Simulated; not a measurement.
TiSi:

```
Ti Si
1.0
     3.79895    0.00000    0.00000
     0.00000    1.80670    2.13948
     0.00000   -1.80670    2.13948
Ti Si
1 1
Cartesian
  0.0000 0.0000 0.1919
  1.8995 0.0000 2.3819
```

The cell comes from a database or a generator and needn't be the stable form of this composition.

Base run:

| Item | Value |
| --- | --- |
| Program | unnamed code |
| Functional | PBEsol |
| Potentials or basis | all-electron LAPW, scalar-relativistic |
| Cutoff | 237 eV (chosen from the basis error) |
| Basis error allowed | 0.001 eV/atom |
| k mesh | 7 × 10 × 10 |
| Occupations | fermi-dirac, width 0.05 eV |
| Spin | no spin polarisation |
| Hubbard terms | Ti d U = 2 eV |

Its results: band gap on the k mesh none (metal or under the smearing width); pressure -1.8 GPa; largest force 0.048 eV/Å.

Question: The run is repeated on the same cell with these changes: hubbard terms from Ti d U = 2 eV to none. What comes out?

Answer: Band gap on the k mesh none (metal or under the smearing width); pressure -4.5 GPa; largest force 0.042 eV/Å.

Caveats: U is the effective U less J, on atomic orbitals that reach past the spheres (some runs); U without spin polarisation on a metal has little footing (some runs); the U is typed as a test and isn't derived for this compound (some runs).

Wall-clock times with 2 atoms in the input: PBEsol single point, 29 s; PBEsol+U single point, 35 s. They ran on one thread of Arm Neoverse V1. Launch command: `dft run input.yaml --threads 1 --pin off --max-ram 3072MiB --backend cpu --events-out ev --progress --plain --runs-dir out`. This isn't a like-for-like benchmark. The hosts were shared, and the program was a development build.
